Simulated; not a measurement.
CsBrF$_{6}$: pressure against volume

CsBrF$_{6}$, R-3, a = 7.888 Å, c = 8.007 Å. The structure is a COD entry; whether it is the stable form wasn't checked. The program: r2SCAN, PAW, 500 eV, Γ-centred 6×6×6 mesh on 8 atoms, Gaussian smearing 0.02 eV; no spin polarisation. Shape and atoms are relaxed at each volume; pressure is positive in compression.

```
V (Å³/atom) P (GPa)
     15.821        ?
     16.361     1.85
     16.900     1.04
     17.439     0.44
     17.979    -0.02
     18.518    -0.40
     19.057    -0.67
     19.777    -0.90
```

Question: Take V0 = 17.979 Å³/atom, count pressures from its P0 = -0.02 GPa, fit the third-order Birch–Murnaghan form to the other rows, and predict the missing pressure.

Answer: With the Eulerian strain f = ½[(V0/V)^(2/3) − 1] and y = (P − P0)/[3f(1 + 2f)^(5/2)], the form is the line y = B0 + 1.5 B0 (B0′ − 4) f. Rows (f, y): 0.03244, 16.42; 0.02106, 15.13; 0.01027, 14.19; -0.00975, 13.65; -0.01904, 12.54; -0.03078, 11.17. Means f = 0.0007000, y = 13.850; Σ(Δf)² = 0.003003, ΣΔfΔy = 0.2232; the slope is their ratio. y = 13.80 + 74.32 f GPa, so B0 = 13.8 GPa and B0′ = 4 + 2 × (74.32)/(3 × 13.80) = 7.59. At V = 15.821, f = 0.04449, y = 17.106 and P = 2.81 GPa. The run gave 2.83 GPa, so the fit is 0.02 GPa too low, within twice the rms miss on the fitted rows (0.02 GPa).

Wall-clock times with 8 atoms in the input, where recorded: r2SCAN cell relaxation, 73 s; r2SCAN fixed-volume relaxation (7 runs), 58 s to 2.2 min each. They ran on 2 threads of Arm Neoverse V1. Each time covers all that its run computed. The hosts were shared, so the times are rough. The program was a development build.
